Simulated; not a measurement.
## Two inputs for Li6VCl8

Cell: a computed structure from the Materials Project (it need not be an observed phase), atoms as given.

```xyz
15
Lattice="0.0000 5.1089 5.1089 5.1089 0.0000 5.1089 5.1089 5.1089 0.0000" Properties=species:S:1:pos:R:3 pbc="T T T"
Li    2.5544    2.5544    5.1089
Li    2.5544    0.0000    2.5544
Li    0.0000    2.5544    2.5544
Li    5.1089    2.5544    2.5544
Li    2.5544    5.1089    2.5544
Li    2.5544    2.5544    0.0000
V     0.0000    0.0000    0.0000
Cl    5.1089    7.7376    5.1089
Cl    2.5544    2.5544    2.5544
Cl    7.6633    7.6633    7.6633
Cl    5.1089    2.4802    5.1089
Cl    7.7376    5.1089    5.1089
Cl    2.4802    5.1089    5.1089
Cl    5.1089    5.1089    7.7376
Cl    5.1089    5.1089    2.4802
```

Atoms are numbered from 1 in the order listed; like atoms form one site, named after its first atom.

Reference run. Level of theory: DFT, PBE, plane waves and PAW, scalar-relativistic, collinear spin, 420 eV cutoff, Γ-centred 5×5×5 k-points, Fermi–Dirac smearing 0.02 eV. Start moments as typed (μB): 3 on each V, none on the rest.

**Question.** The input is changed as follows: `hamiltonian.hubbard`: not typed → {sites: [{species: V, l: d, u_eff: 2.0}], double_counting: fll}. What happens to V_zz (10²¹ V/m²) and η?

**Answer.** 

```
site  atom  V_zz reference  η reference  V_zz changed  η changed
 Cl8     8            2.66         0.00          2.18       0.00
```

The largest change of V_zz is on Cl8, from 2.66 to 2.18. In per cent, |V_zz| changes by -18 on Cl (all sites that start above 0.5). Sites with |V_zz| of 0.02 or less aren't listed. SCF iterations: 10 and 13.

On the reference run: All moments are parallel here, as the start or the cell imposes; many such compounds order antiparallel, where fields and spin densities carried over to other atoms largely cancel. The magnetic order is the one that the run reached from its start moments, not necessarily the measured one.

Time and hardware: of two timed runs behind this (inputs of 15 atoms), the shorter took 51 s of wall time and the longer 53 s, on one thread of Intel Xeon Platinum 8488C (Sapphire Rapids). Launch command: `dft run input.yaml --threads 1 --pin off --max-ram 2560MiB --backend cpu --events-out ev --progress --plain --runs-dir out`. The hosts were shared, so the times are rough. The program was a development build.
